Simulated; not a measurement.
## Li2EuGeS4 with hamiltonian.hubbard, hamiltonian.xc, scf.convergence.dr2_threshold, basis.ecutwfc changed

Computed with a plane-wave PAW code (scalar-relativistic, PAW set soft_2): PBE+U (Eu 7 eV), collinear spin, 420 eV cutoff, k-mesh 6×6×6. These are the settings of the reference run.

Cell:

```yaml
crystal:
  lattice:
    - [-3.28683, 3.28683, 3.91353]
    - [3.28683, -3.28683, 3.91353]
    - [3.28683, 3.28683, -3.91353]
  atoms:
    - { symbol: Li, position: [0.75000, 0.25000, 0.50000] }
    - { symbol: Li, position: [0.25000, 0.75000, 0.50000] }
    - { symbol: Eu, position: [0.00000, 0.00000, 0.00000] }
    - { symbol: Ge, position: [0.50000, 0.50000, 0.00000] }
    - { symbol: S, position: [0.46692, 0.46692, 0.60558] }
    - { symbol: S, position: [0.53308, 0.13865, 0.00000] }
    - { symbol: S, position: [0.86135, 0.86135, 0.39442] }
    - { symbol: S, position: [0.13865, 0.53308, 0.00000] }
```

The reference run of this cell is solved again as a single point with these keys changed:

| key | reference run | changed run |
| --- | --- | --- |
| hamiltonian.hubbard | {sites: [{species: Eu, l: f, u_eff: 7.0}]} | {sites: [{species: Eu, l: f, u_eff: 2.0}], double_counting: fll} |
| hamiltonian.xc | pbe | r2scan |
| scf.convergence.dr2_threshold | not typed | 1e-09 |
| basis.ecutwfc | 420 | not typed |

**Question.** Does this change matter?

**Answer.** 

```
               quantity  reference run  changed run
         pressure (GPa)            0.0         -1.4
   largest force (eV/Å)           0.00         0.26
   gap on the mesh (eV)           1.98         1.01
moment of the cell (μB)           7.00         7.00
```

The Hamiltonian isn't the same, so energies aren't compared. It took 21 iterations.

Caveats: the reference run: open f or d shells may hold a state above the lowest; a single point, atoms not relaxed again; a change of U can also leave the f or d shell in another state; semilocal functionals make gaps too small and can close them.

Of two timed runs behind this (inputs of 8 atoms), the shorter took 31 s of wall time and the longer 33 s, on 8 threads of Arm Neoverse V1. Of these: PBE+U cell relaxation, 33 s. Launch command: `dft run input.yaml --threads 8 --pin off --max-ram 14336MiB --backend cpu --events-out ev --progress --plain --runs-dir out`. The hosts were shared, so the times are rough. The program was a development build.
